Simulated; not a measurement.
The system is Te.

```xyz
3
Lattice="4.4540 0.0000 0.0000 -2.2270 3.8573 0.0000 0.0000 0.0000 5.9240" Properties=species:S:1:pos:R:3 pbc="T T T"
Te    1.6279    2.8197    0.0000
Te   -0.5991    1.0376    3.9493
Te    1.1981    0.0000    1.9747
```

Base run:

- Program: an electronic-structure code
- Functional: LDA
- Potentials or basis: all-electron LAPW, scalar-relativistic
- Cutoff: 216 eV
- Density cutoff: 863 eV
- Basis error allowed: 0.002 eV/atom
- k mesh: 7 × 7 × 5
- Occupations: fermi-dirac, width 0.05 eV
- Spin: no spin polarisation

Its results: pressure -1.9 GPa; largest force 0.053 eV/Å.

Question: The run is repeated on the same cell with these changes: functional from LDA to r2SCAN. What comes out?

Answer: Pressure 0.9 GPa; largest force 0.097 eV/Å.

Not every run made on this cell is shown here.

Timing: of two timed runs behind this (inputs of 3 atoms), the shorter needed 26 s of wall time and the longer 30 s, on 2 threads of Arm Neoverse V2. The hosts were shared, and the program was a development build.
